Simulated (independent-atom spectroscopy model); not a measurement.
# RbCuO₂: calculated X-ray and electron spectroscopy data

Density 3.854 g/cm³ (from a cell in the Crystallography Open Database); formula mass 181 g/mol; mass fractions Rb 47.2 %, Cu 35.1 %, O 17.7 %.

**X-ray fluorescence.** Simulated primary fluorescence of a thick homogeneous sample (Sherman equation, xraylib cascade cross sections); no secondary enhancement or detector response. Only a fixed set of main lines is modelled (Kα, Kβ; from Sc Lℓ, Lη, Lα, Lβ1-4,6,15, Lγ1-3; from Gd Mα and Mβ, which are rough), and Siegbahn partners within 80 eV are merged at their weighted mean. Lines under 1 keV or 0.3 % are left out.

Conditions: 20.216 keV photons, incidence 90°, take-off 30° from the surface.

| energy (keV) | assignment | relative intensity | depth (μm) |
| --- | --- | --- | --- |
| 8.041 | Cu Kα1,2 | 22.8 | 15 |
| 8.905 | Cu Kβ1,3 | 3.8 | 18 |
| 13.375 | Rb Kα1,2 | 100.0 | 19 |
| 14.958 | Rb Kβ1,3 | 19.1 | 24 |
| 15.185 | Rb Kβ2 | 2.2 | 24 |

The depth is the 1/e sampling depth of each line in this geometry.

**Photon attenuation.** Calculated by the mixture rule from the Elam, Ravel and Sieber tables (narrow beam).

```csv
hν (keV),μ/ρ (cm²/g),half-value layer (mm),photo (%),coherent (%),incoherent (%)
20,40.25,0.0447,98.2,1.5,0.3
30,13.38,0.134,96.5,2.6,0.9
50,3.278,0.549,91.3,4.7,4.0
59.54,2.041,0.881,88.0,5.6,6.4
100,0.5566,3.23,69.1,8.3,22.6
136,0.2983,6.03,51.3,8.9,39.9
147,0.2609,6.89,46.4,8.8,44.8
150,0.2524,7.13,45.1,8.8,46.1
288,0.1194,15.1,13.9,5.4,80.7
300,0.1158,15.5,12.8,5.1,82.1
```

**Core-loss edges.** Simulated for a thin specimen: atoms × partial cross section (first Born approximation, Dirac-Hartree-Slater continuum), single scattering, no white lines or giant resonances. Listed are K, p, d and f edges from 35 to 3200 eV; where a pair is split by more than 0.35 of the window only the lower edge is given, and overlap of windows is ignored.

Conditions: 80 keV beam, collection semi-angle 20 mrad, window 100 eV.

| edge (eV) | assignment | relative intensity | cross section (b) |
| --- | --- | --- | --- |
| 75 | Cu M2,3 | 39.5 | 43900 |
| 112 | Rb M4,5 | 100.0 | 111000 |
| 239 | Rb M2,3 | 9.3 | 10300 |
| 532 | O K | 4.0 | 2230 |
| 933 | Cu L2,3 | 1.8 | 1970 |
| 1804 | Rb L3 | 0.18 | 203 |

**Photoelectron survey.** Simulated without chemical shifts from Dirac-Slater cross sections, dipole angular factors and TPP-2M paths; analyser transmission is flat. The TPP-2M gap parameter is set to 0, which shortens the paths if the solid is an insulator. Listed are full shells bound by more than 14 eV, with kinetic energy above 150 eV and area above 1 % of the strongest (a doublet is listed only if both partners pass the cuts on binding and kinetic energy, and then whole if its stronger partner passes 1 %); Auger lines and the 2s levels of N, O and F are left out, and shallow levels are bands in real solids.

Conditions: photon energy 1486.7 eV, 60° between source and analyser.

| binding energy (eV) | assignment | relative intensity |
| --- | --- | --- |
| 15.3 | Rb 4p3/2 | 5.2 |
| 16.3 | Rb 4p1/2 | 2.7 |
| 30.5 | Rb 4s | 3.2 |
| 75.1 | Cu 3p3/2 | 20.0 |
| 77.3 | Cu 3p1/2 | 10.4 |
| 112.0 | Rb 3d5/2 | 29.1 |
| 113.0 | Rb 3d3/2 | 20.0 |
| 122.5 | Cu 3s | 11.8 |
| 239.1 | Rb 3p3/2 | 45.0 |
| 248.7 | Rb 3p1/2 | 23.1 |
| 326.7 | Rb 3s | 19.4 |
| 532.0 | O 1s | 54.1 |
| 932.7 | Cu 2p3/2 | 100.0 |
| 952.3 | Cu 2p1/2 | 50.3 |
| 1096.7 | Cu 2s | 27.2 |
